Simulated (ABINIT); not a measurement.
Li3ClO:

```
Cl O Li
1.0
     3.90834    0.00000    0.00000
     0.00000    3.90834    0.00000
     0.00000    0.00000    3.90834
Cl O Li
1 1 3
Direct
  0.00000 0.00000 0.00000
  0.50000 0.50000 0.50000
  0.50000 0.50000 0.00000
  0.50000 0.00000 0.50000
  0.00000 0.50000 0.50000
```

The cell comes from a database or a generator and needn't be the stable form of this composition.

| Quantity | Value |
| --- | --- |
| Program | ABINIT 10.8.3 (patched build) |
| Task | relaxation of cell and atoms |
| Functional | PBEsol |
| Potentials or basis | PseudoDojo NC SR PBEsol v0.4.1 standard |
| Cutoff | 1143 eV |
| k mesh | 5 × 5 × 5 |
| Occupations | fermi-dirac, width 0.05 eV |
| Spin | no spin polarisation |

At the start: pressure -2.7 GPa; volume 11.94 Å³/atom.

How do energy, volume and symmetry change on relaxing?

Over 5 steps the energy falls by 5.7 meV/atom and the volume is 11.30 Å³/atom (-5.3 %); space group Pm-3m (No. 221, to 0.05 Å).

Step by step:
```tsv
step	energy change (eV)	largest force (eV/Å)	pressure (GPa)	volume (Å³)
1	0.0000	0.0000	-2.74	59.70
2	-0.0080	0.0000	-2.36	59.20
3	-0.0284	0.0000	0.19	56.33
4	-0.0285	0.0000	-0.01	56.53
5	-0.0285	0.0000	0.00	56.52
```

Final structure:
```xyz
5
Lattice="3.8377 0.0000 0.0000 0.0000 3.8377 0.0000 0.0000 0.0000 3.8377" Properties=species:S:1:pos:R:3 pbc="T T T"
Cl    0.0000    0.0000    0.0000
O     1.9188    1.9188    1.9188
Li    1.9188    1.9188    0.0000
Li    1.9188    0.0000    1.9188
Li    0.0000    1.9188    1.9188
```

Timing: the PBEsol cell relaxation behind this (5 atoms in its input) took 44 s of wall time on 4 MPI ranks of Arm Neoverse V2. The command was `mpirun --bind-to none -np 4 abinit run.abi > log 2>&1`. The host was shared, so the time is rough.
